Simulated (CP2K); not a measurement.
Runs of CP2K 2026.2 on Mg2Ge. Symmetry: Fm-3m, No. 225, cubic system. The conventional cell has a = 6.378 Å, b = 6.378 Å, c = 6.378 Å, α = 90.00°, β = 90.00°, γ = 90.00°. Ge (site symmetry m-3m) has 8 Mg at 2.76 Å as nearest neighbours. Around Mg (site symmetry -43m) lie 4 Ge at 2.76 Å. 

| level | potentials or basis | smearing | EPS_DEFAULT | NGRIDS | points a segment of the path (NPOINTS) | bands added on the path | gap on the mesh (eV) | pressure (GPa) |
| --- | --- | --- | --- | --- | --- | --- | --- | --- |
| TB-mBJ | POTENTIAL_UZH Ge GTH-PBE-q4, Mg GTH-PBE-q10; TZVP-MOLOPT-PBE-GTH basis | fermi-dirac 0.0259 eV | 1.0E-10 | 5 | 10 | 2 | 0.70 | - |
| r2SCAN | POTENTIAL_UZH Ge GTH-SCAN-q4, Mg GTH-SCAN-q10; TZVP-MOLOPT-SCAN-GTH basis | fermi-dirac 0.05 eV | 1.0E-10 | 4 | 6 | 4 | 0.94 | (a) |
| PBEsol | POTENTIAL_UZH Ge GTH-PBE-q4, Mg GTH-PBE-q10; TZVP-MOLOPT-PBE-GTH basis | fermi-dirac 0.1 eV | 1.0E-9 | 4 | 10 | 4 | 0.49 | 1.9 |
| LDA | GTH_POTENTIALS Ge GTH-PADE-q4, Mg GTH-PADE-q10; TZVP-MOLOPT-PBE-GTH basis | fermi-dirac 0.01 eV | 1.0E-9 | 5 | 10 | 2 | (b) | -1.2 |

Alike in all rows: task band structure; no spin polarisation; cell as given; k mesh 7 × 7 × 7.

Task: Fill in the values left out.

Result: (a) 0.4; (b) 0.51.

Caveats: the basis of atomic orbitals isn't converged, which shifts pressures, moduli and gaps; the potentials were made for another functional, which shifts forces and pressure (some runs); the mesh misses the band edges, which the band path finds closer together (some runs); this is a model potential without an energy functional, so only levels have meaning (some runs).

A k mesh can miss the band edges, and the runs leave out spin-orbit coupling on Ge.

Runs at the PBE level aren't shown here.

Wall times with 3 atoms in the input: LDA band structure, 17 s; PBEsol band structure, 30 s; r2SCAN band structure, 69 s; TB-mBJ band structure, 85 s. They ran on one thread of Arm Neoverse V2. Launch command: `OMP_NUM_THREADS=1 cp2k.psmp -i mg2ge_bands.inp -o mg2ge_bands.out`. The times give a sense of scale, and aren't a controlled comparison. The hosts were shared with other jobs.
